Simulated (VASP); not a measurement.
**BaLiMg6 under changes of volume**

One of the cells (28.419 Å³/atom); the others are scaled copies at fixed shape and fractional positions:

```
Ba Mg Li
1.0
     5.20852    0.00000    0.00000
     0.00000    3.30585    6.60198
     0.00000   -3.30585    6.60198
Ba Mg Li
1 6 1
Cartesian
  2.6043 0.0000 9.2503
  2.6043 0.0000 1.7812
  2.6043 -1.5764 5.7336
  2.6043 1.5764 5.7336
  0.0000 0.0000 4.0423
  0.0000 -1.6496 7.4018
  0.0000 1.6496 7.4018
  0.0000 0.0000 11.4712
```

The cell comes from a database or a generator and needn't be the stable form of this composition.

| Quantity | Value |
| --- | --- |
| Program | VASP 6.6.1 |
| Functional | PBE |
| Potentials or basis | VASP PAW PBE potentials, release 64 (Ba_sv, Mg, Li_sv) |
| Cutoff | 520 eV |
| k mesh | 5 × 5 × 5 |
| Occupations | fermi-dirac, width 0.05 eV |
| Spin | no spin polarisation |

```tsv
volume (Å³/atom)	energy over the lowest point (meV/atom)	largest force (eV/Å)
26.190	6.78	0.136
26.748	2.38	0.098
27.305	0.00	0.063
28.419	0.60	0.096
28.976	?	?
29.534	7.26	0.130
```

What does the run at 28.976 Å³/atom give?

Energy over the lowest point 3.24 meV/atom; largest force 0.114 eV/Å.

Worked out: A Birch-Murnaghan fit of order 3 (a polynomial in V^(-2/3)) to the other rows has its minimum at 27.75 Å³/atom with B0 = V·E''(V) = 24 GPa and B' = 3.8 at fixed shape and positions, which overstates the stiffness. It gives 3.24 meV/atom at 28.976 Å³/atom, against the run's 3.24.

Energies are extrapolated to zero smearing.

Caveats: the cutoff is under 1.25 times the usual one of these potentials, so pressure, stress and relaxed cells hold a basis-set (Pulay) error.

Run times: 6 timed runs behind this (PBE equation of state; inputs of 8 atoms) needed 2.7 to 3.8 min of wall time each (median 2.9 min), on one MPI rank of Intel Xeon Platinum 8259CL (Skylake/Cascade Lake). Launch command: `mpirun -np 1 vasp_std > vasp.out`. The hosts were shared with other jobs.
